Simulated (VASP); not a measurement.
A run of VASP 6.6.1 is set up as follows.

The input INCAR:

```
PREC = Accurate
ENCUT = 520
EDIFF = 1E-7
ISMEAR = -1
SIGMA = 0.05
LREAL = False
LASPH = True
NELM = 100
ALGO = Fast
ISIF = 2
LWAVE = False
LCHARG = False
LDIPOL = True
IDIPOL = 3
DIPOL = 0.5 0.5 0.500
GGA = PE
EFIELD = 0.1
LVHAR = True
LVACPOTAV = True
```

File KPOINTS:

```
regular mesh
0
Gamma
  7 7 1
```

The input POSCAR:

```
CdHgTe2
1.0
    4.6472614031      0.0000000000      0.0000000000
   -2.3236307016      4.0246464332      0.0000000000
    0.0000000000      0.0000000000     27.3231238976
Te Hg Cd
4 2 2
Direct
    0.6666666667      0.3333333333      0.2744927713
    0.0000000000      0.0000000000      0.4137030351
    0.3333333334      0.6666666667      0.5520361894
    0.6666666667      0.3333333333      0.6912464532
    0.0000000000      0.0000000000      0.3093440982
    0.6666666667      0.3333333333      0.5868875163
    0.3333333333      0.6666666667      0.4479638106
    0.0000000000      0.0000000000      0.7255072287
```

Potentials or basis: VASP PAW PBE potentials, release 64 (Te, Hg, Cd).

Launch:

```bash
$ cat potpaw_PBE.64/Te/POTCAR potpaw_PBE.64/Hg/POTCAR potpaw_PBE.64/Cd/POTCAR > POTCAR
$ mpirun -np 1 vasp_std > vasp.out
```

(1) Estimate the work function of the upper face.

(2) What does it give for the work function of the lower face?

(3) What does it give for the largest force?

(4) Estimate the band gap on the k mesh.

## Answers

(1) 2.56 eV.

(2) 6.16 eV.

(3) 0.723 eV/Å.

(4) none (metal or under the smearing width).

Timing: the VASP run behind this took 7.1 min of wall time on one MPI rank of Intel Xeon Platinum 8488C (Sapphire Rapids). The host was shared with other jobs.
